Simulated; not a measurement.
## AgAu: tuning scf mixing beta

The system is AgAu, a slab with vacuum.

```
Au Ag
1.0
     2.91518    0.00000    0.00000
    -1.45759    2.52462    0.00000
     0.00000    0.00000   26.82660
Au Ag
3 3
Direct
  0.33333 0.66667 0.27957
  0.00000 0.00000 0.45591
  0.66667 0.33333 0.63226
  0.66667 0.33333 0.36774
  0.33333 0.66667 0.54409
  0.00000 0.00000 0.72043
```

- Program: an electronic-structure code
- Task: tuning run
- Functional: PBE
- Potentials or basis: built-in PAW
- Cutoff: 420 eV (not typed: the program's choice for these potentials)
- k mesh: 8 × 8 × 1
- Occupations: gaussian, width 0.05 eV
- Spin: no spin polarisation

These are the settings of the first run; the series varies scf mixing beta, with any setting tied to it.

Hardware: 8 threads of Arm Neoverse N1.

| scf mixing beta | energy less the last converged row (meV/atom) | SCF cycles | wall time (s) | peak memory (GiB) |
| --- | --- | --- | --- | --- |
| 0.05 | 0.00 | 11 | 3.4 | 0.78 |
| 0.1 | 0.00 | 10 | 2.9 | 0.78 |
| 0.2 | 0.00 | 10 | 3.1 | 0.78 |
| 0.3 | 0.00 | 9 | 2.8 | 0.78 |
| 0.5 | 0.00 | 9 | 2.8 | 0.77 |
| 0.7 | 0.00 | 10 | 2.8 | 0.77 |
| 0.9 | 0.00 | 10 | 2.8 | 0.77 |

Fastest here: 0.3 (2.8 s), level within noise with 0.1, 0.2, 0.5, 0.7, 0.9; slowest of those that converged: 0.05 (3.4 s). These are single runs, one after another on one machine, so differences under about a fifth mean little.

Spin-orbit coupling is left out, which matters for the levels of Au.
